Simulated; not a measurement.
GdP:

```
Gd P
1.0
     0.00000    2.86994    2.86994
     2.86994    0.00000    2.86994
     2.86994    2.86994    0.00000
Gd P
1 1
Direct
  0.00000 0.00000 0.00000
  0.50000 0.50000 0.50000
```

The cell comes from a database or a generator and needn't be the stable form of this composition.

Base run:

| Property | Result |
| --- | --- |
| Program | unnamed code |
| Functional | PBE |
| Potentials or basis | built-in PAW |
| Cutoff | 420 eV (not typed: the program's choice for these potentials) |
| k mesh | 8 × 8 × 8 |
| Occupations | fermi-dirac, width 0.05 eV |
| Spin | collinear spin, random start |
| Starting moments | [-5.07, 0.0] μB |

Its results: band gap on the k mesh none (metal or under the smearing width); pressure -0.3 GPa.

Task: The run is repeated on the same cell with these changes: spin from collinear spin, random start to no spin polarisation. What comes out?

Result: Band gap on the k mesh none (metal or under the smearing width); pressure -1.8 GPa.

Caveats: without U or exact exchange the f levels are misplaced, which can close gaps and shift moments and volumes; spin-orbit coupling is left out, which moves the levels of the heavy elements (some runs); a cell with one magnetic atom can't hold antiferromagnetic order, which such compounds often take (some runs).

Timing: of two timed runs behind this (PBE single point; inputs of 2 atoms), the shorter took 3.5 s of wall time and the longer 7.8 s, on 2 threads of Arm Neoverse V1. Launch command: `dft run input.yaml --threads 2 --pin off --max-ram 5632MiB --backend cpu --events-out ev --progress --plain --runs-dir out`. The hosts were shared, so the times are rough. The program was a development build.
